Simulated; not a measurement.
## ZnSnO3 under changes of volume

One of the cells (11.757 Å³/atom); the others are scaled copies at fixed shape and fractional positions:

```xyz
10
Lattice="2.6754 1.5447 4.7415 -2.6754 1.5447 4.7415 0.0000 -3.0893 4.7415" Properties=species:S:1:pos:R:3 pbc="T T T"
Sn    0.0000    0.0000    7.1385
Sn    0.0000    0.0000    0.0262
Zn    0.0000    0.0000   11.1530
Zn    0.0000    0.0000    4.0408
O     0.7643   -1.4300    5.7499
O     0.8562    1.3769    5.7499
O    -1.6205    0.0531    5.7499
O    -1.0549   -1.4916    8.1207
O    -0.7643    1.6594    8.1207
O     1.8192   -0.1678    8.1207
```

The cell comes from a database or a generator and needn't be the stable form of this composition.

| Item | Value |
| --- | --- |
| Program | unnamed code |
| Functional | PBE |
| Potentials or basis | all-electron LAPW, scalar-relativistic |
| Cutoff | 405 eV (chosen from the basis error) |
| Basis error allowed | 0.001 eV/atom |
| k mesh | 6 × 6 × 6 |
| Occupations | fermi-dirac, width 0.05 eV |
| Spin | no spin polarisation |

```tsv
volume (Å³/atom)	energy over the lowest point (meV/atom)	pressure (GPa)	gap on the mesh (eV)	largest force (eV/Å)
11.052	21.18	11.1	1.53	0.124
11.287	?	?	?	?
11.522	1.35	2.7	1.22	0.058
11.757	0.00	-0.8	1.08	0.037
11.992	3.54	-3.9	0.94	0.041
12.227	11.42	-6.7	0.82	0.045
12.462	23.18	-9.2	0.70	0.061
```

Q: What does the run at 11.287 Å³/atom give?

A: Energy over the lowest point 8.19 meV/atom; pressure 6.7 GPa; gap on the mesh 1.37 eV; largest force 0.088 eV/Å.

Worked out: A Birch-Murnaghan fit of order 3 (a polynomial in V^(-2/3)) to the other rows has its minimum at 11.70 Å³/atom with B0 = V·E''(V) = 170 GPa and B' = 4.8 at fixed shape and positions, which overstates the stiffness. It gives 8.18 meV/atom at 11.287 Å³/atom, against the run's 8.19, and -dE/dV = 6.7 GPa, against 6.7. A parabola through the other rows of the gap, of slope -7.46 eV per unit of ln V (its deformation potential) there, gives 1.37 eV, against the run's 1.37.

Energies are extrapolated to zero smearing.

Caveats: spin-orbit coupling is left out, which moves the levels of the heavy elements.

Cost: 7 timed runs behind this (PBE single point; inputs of 10 atoms) took 40 to 46 s of wall time each (median 46 s), on 8 threads of AMD EPYC 7R13 (Zen 3). Launch command: `dft run input.yaml --threads 8 --pin off --max-ram 24576MiB --backend cpu --events-out ev --progress --plain --runs-dir out`. The hosts were shared with other jobs. The program was a development build.
